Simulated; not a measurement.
## Frozen normal mode in Al₂O₃

Method: DFT LDA, scalar-relativistic, plane waves, PAW. The runs took a 420 eV cutoff, a Γ-centred 6×6×6 mesh and Gaussian smearing (0.05 eV). No spin polarisation. Energies are free energies at this smearing, counted from the undisturbed cell; pressure is positive in compression.

Reference structure (relaxed at this level; this form isn't the usual structure):

```
CELL_PARAMETERS angstrom
2.38566 1.37736 4.43090
-2.38566 1.37736 4.43090
0.00000 -2.75473 4.43090
ATOMIC_POSITIONS crystal
Al 0.00000 0.00000 0.00000
Al 0.50000 0.50000 0.50000
Al 0.69367 0.69367 0.69367
Al 0.30633 0.30633 0.30633
O 0.39552 0.10868 0.72085
O 0.89132 0.27915 0.60448
O 0.27915 0.60448 0.89132
O 0.72085 0.39552 0.10868
O 0.10868 0.72085 0.39552
O 0.60448 0.89132 0.27915
```

A zone-centre mode of this cell is frozen in: each atom moves by x times its row below, so x is the largest displacement.
```
atom ux uy uz
 Al1   0.000   0.000   0.000
 Al2   0.000   0.000   0.000
 Al3   0.312   0.287   0.000
 Al4  -0.312  -0.287   0.000
  O5  -0.649   0.158   0.171
  O6   0.363   0.789   0.495
  O7  -0.314   0.068  -0.324
  O8   0.314  -0.068   0.324
  O9  -0.363  -0.789  -0.495
 O10   0.649  -0.158  -0.171
```

```tsv
x (Å)	ΔE (meV/cell)
-0.1200	773.1
-0.0900	438.3
-0.0600	197.0
-0.0300	50.0
0.0000	0.0
0.0300	52.0
0.0600	213.3
0.0900	494.2
0.1050	683.4
0.1200	907.9
```

(1) Predict the pressure (GPa) at each point.

Answers

(1)
| x (Å) | pressure (GPa) |
| --- | --- |
| -0.1200 | 3.6 |
| -0.0900 | 2.0 |
| -0.0600 | 0.9 |
| -0.0300 | 0.2 |
| 0.0000 | 0.0 |
| 0.0300 | 0.2 |
| 0.0600 | 1.0 |
| 0.0900 | 2.2 |
| 0.1050 | 3.1 |
| 0.1200 | 4.1 |

Run times: 10 of the runs behind this (LDA single point; inputs of 10 atoms) took 2.8 to 7.4 s of wall time each (median 6.5 s), on 2 threads of virtual AMD Turin (Zen 5). Launch command: `dft run input.yaml --threads 2 --pin off --max-ram 5120MiB --backend cpu --events-out ev --progress --plain --runs-dir out`. The hosts were shared with other jobs. The program was a development build.
